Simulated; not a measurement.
Run, K2TiF6

input.yaml

```yaml
crystal:
  lattice:
    - [5.73453367, 0.0, 0.0]
    - [-2.86726684, 4.96624974, 0.0]
    - [0.0, 0.0, 4.66279558]
  atoms:
    - { symbol: K, position: [0.33333, 0.66667, 0.69254] }
    - { symbol: K, position: [0.66667, 0.33333, 0.30746] }
    - { symbol: Ti, position: [0.0, 0.0, 0.0] }
    - { symbol: F, position: [0.15549, 0.31099, 0.22237] }
    - { symbol: F, position: [0.68901, 0.8445, 0.22237] }
    - { symbol: F, position: [0.1555, 0.84451, 0.22237] }
    - { symbol: F, position: [0.31099, 0.15549, 0.77763] }
    - { symbol: F, position: [0.8445, 0.68901, 0.77763] }
    - { symbol: F, position: [0.84451, 0.1555, 0.77763] }
kpoints:
  mp_grid: { grid: [4, 4, 5], shift: [0, 0, 0] }
  band_path:
    path:
      - [0.0, 0.0, 0.0]
      - [0.5, 0.0, 0.0]
      - [0.33333333, 0.33333333, 0.0]
      - [0.0, 0.0, 0.0]
      - [0.0, 0.0, 0.5]
      - [0.5, 0.0, 0.5]
      - [0.33333333, 0.33333333, 0.5]
      - [0.0, 0.0, 0.5]
      - [0.5, 0.0, 0.5]
      - [0.5, 0.0, 0.0]
      - [0.33333333, 0.33333333, 0.5]
    npoints: 6
magnetization:
  spin_polarized: true
scf:
  occupations: { method: methfessel_paxton, width: 0.0685 }
  lower_state_search: "off"
  max_iter: 200
hamiltonian:
  pseudopotentials: { kind: paw }
  xc: pbe
  hubbard:
    projectors: all-electron-ortho-atomic
    sites: [{ species: Ti, l: d, u_eff: 5.99 }]
basis:
  ecutwfc: 420
  fft_grid_basis: typed
output:
  forces: true
  stress: true
  eigenvalues: true
  bader: true
  populations: true
  elf: true
  write_potential: true
  volumetric_format: npy
  dos:
    e_range: [-12, 8]
    de: 0.05
    projected: { site_lists: { F: [F], K: [K], Ti: [Ti] } }
checkpoint:
  read: saved_state
```

The saved state is an earlier solution for the same cell, perhaps on another mesh. The state carries no moments; the state need not be the lowest.

Excerpt of what it printed:

```
Warning: the atoms were moved onto the symmetric positions of the space group found under crystal.symmetry.tolerance 1.0e-5 (fractional; no operation is sought that the atoms, as they stand in a round, miss by more than twice it, and no atom is moved by as much as it), and the run uses the moved positions.
K: projections on atomic orbitals take those of the free atom [Ne] 3s2 3p6 4s1, of charge +0.00 (hamiltonian.pseudopotentials.projection_atoms); the dataset's partial waves leave at most 2.3e-7 of an orbital's norm unspanned inside its sphere
Ti: projections on atomic orbitals take those of the free atom [Ne] 3s2 3p6 3d2 4s2, of charge +0.00 (hamiltonian.pseudopotentials.projection_atoms); the dataset's partial waves leave at most 4.1e-7 of an orbital's norm unspanned inside its sphere
F: projections on atomic orbitals take those of the free atom [He] 2s2 2p5, of charge +0.00 (hamiltonian.pseudopotentials.projection_atoms); the dataset's partial waves leave at most 1.6e-8 of an orbital's norm unspanned inside its sphere
band count auto-derived: 46 (N_el = 72.0; filled up to band 36; 45 by the electrons, moments and atoms)
Pseudopotentials: kind: paw
Pseudopotential: K, paw, valence charge 9, recommended cutoff 420 eV (normal), K.paw
Pseudopotential: Ti, paw, valence charge 12, recommended cutoff 420 eV (normal), Ti.paw
Pseudopotential: F, paw, valence charge 7, recommended cutoff 420 eV (normal), F.paw
Functional definition: PBE
  exchange = pbe_x(kappa = kappa, mu = beta*pi^2/3)
  correlation = pbe_c(beta = beta)
Crystal: 9 atoms, lattice volume = 132.792 Å³
Basis set: ecut = 420 eV, 2667 PW (Γ), exchange–correlation on 80×80×64 points (8 copies of the dense FFT grid, shifted against one another)
Bands: 46, of which v1, the nominal top of the filled ones, is band 36 counted from 1 (35 counted from 0)
Symmetry: 12 space group operations
Space group: P-3m1 (ITA 164), of the structure as read, at distance tolerance 5.1e-5 Å
k-points: 14 of 80
Initial density: read from a saved state, or passed on in memory by an earlier SCF of this step, an earlier step, the calling program or the single point that the run made first
Functional: x = pbe(κ = 0.804, μ = 0.2195), c = pbe(β = 0.0667)
SCF iter   1: F=—  Δρ=3.87e-3  dr2=4.94e-3  dr2_m=0.00e0  M=0.000 μB ∫|m|=0.000 μB
SCF iter   2: F=—  S|Δr|=    0.00e0  Δρ=2.73e-3  dr2=2.45e-3  dr2_m=0.00e0  M=0.000 μB ∫|m|=0.000 μB
SCF iter   3: F=—  S|Δr|=    0.00e0  Δρ=1.57e-4  dr2=8.39e-5  dr2_m=0.00e0  M=0.000 μB ∫|m|=0.000 μB
SCF iter   4: F=—  S|Δr|=    0.00e0  Δρ=4.57e-5  dr2=9.86e-6  dr2_m=0.00e0  M=0.000 μB ∫|m|=0.000 μB
SCF iter   5: F=—  S|Δr|=    0.00e0  Δρ=1.56e-5  dr2=1.67e-6  dr2_m=0.00e0  M=0.000 μB ∫|m|=0.000 μB
SCF iter   6: F=—  S|Δr|=    0.00e0  Δρ=6.67e-6  dr2=1.64e-7  dr2_m=0.00e0  M=0.000 μB ∫|m|=0.000 μB
SCF iter   7: F=-10433.3169 eV  S|Δr|=    0.00e0  Δρ=1.86e-6  dr2=1.56e-8  dr2_m=0.00e0  M=0.000 μB ∫|m|=0.000 μB
Magnetization: 0.0000 μB (36.0000 up, 36.0000 down)
Absolute magnetization: 0.0000 μB (∫|ρ↑−ρ↓|)
Spin contamination: 0.0000 ħ² per cell (⟨S²⟩ above its minimum at these occupations)
Per-site moments (μB) at R_I (Å): [(0.0, 1.1613), (0.0, 1.1613), (0.0, 0.7673), (0.0, 0.7673), (0.0, 0.7673), (0.0, 0.7673), (0.0, 0.7673), (0.0, 0.7673), (0.0, 0.7673)]
Free energy (F): -10433.3169 eV
Harris-Foulkes:  -10433.3169 eV  (|F-HF|=3.52e-8)
Internal energy: -10433.3169 eV  (E = F + TS)
E sigma→0 (E₀):  -10433.3169 eV
Fermi energy:    4.5362 eV
--- Forces (eV/Å), atoms counted from 1 ---
  atom   1  K      0.0000     0.0000     0.0084
  atom   2  K      0.0000     0.0000    -0.0084
  atom   3  Ti     0.0000     0.0000     0.0000
  atom   4  F      0.0000     0.7605     0.5126
  atom   5  F     -0.6586    -0.3802     0.5126
  atom   6  F      0.6586    -0.3802     0.5126
  atom   7  F      0.6586     0.3802    -0.5126
  atom   8  F      0.0000    -0.7605    -0.5126
  atom   9  F     -0.6586     0.3802    -0.5126
--- Stress (GPa, compression-positive) ---
        5.7888       0.0000       0.0000
        0.0000       5.7888       0.0000
        0.0000       0.0000       5.2847
  P = ⅓ Tr σ = 5.6208 GPa (56.208 kbar)
--- Löwdin populations: 9 sites ---
  site symbol       q [e]    m [muB]
     0      K      8.1662     0.0000
     1      K      8.1662     0.0000
     2     Ti     10.1964     0.0000
     3      F      7.5409     0.0000
     4      F      7.5409     0.0000
     5      F      7.5409     0.0000
     6      F      7.5409     0.0000
     7      F      7.5409     0.0000
     8      F      7.5409     0.0000
  spilling = 0.0031 (of n_electrons = 72.0000)
--- Bader charges: 9 sites ---
  site symbol  charge [e]  shift [e]    m [muB]
     0      K      0.9046     0.0000     0.0000
     1      K      0.9046     0.0000     0.0000
     2     Ti      2.6118     0.0071     0.0000
     3      F     -0.7368     0.0012     0.0000
     4      F     -0.7368     0.0012     0.0000
     5      F     -0.7368     0.0012     0.0000
     6      F     -0.7368     0.0012     0.0000
     7      F     -0.7368     0.0012     0.0000
     8      F     -0.7368     0.0012     0.0000
```

Total energies depend on the potentials used, so only differences within one code and one set of settings carry meaning.

Origin: a database entry at a rescaled volume. Caveats: the input typed no starting moments.

Timing: the run behind this (9 atoms in its input) needed 26 s of wall time on 2 threads (processor not recorded). The program was a development build.
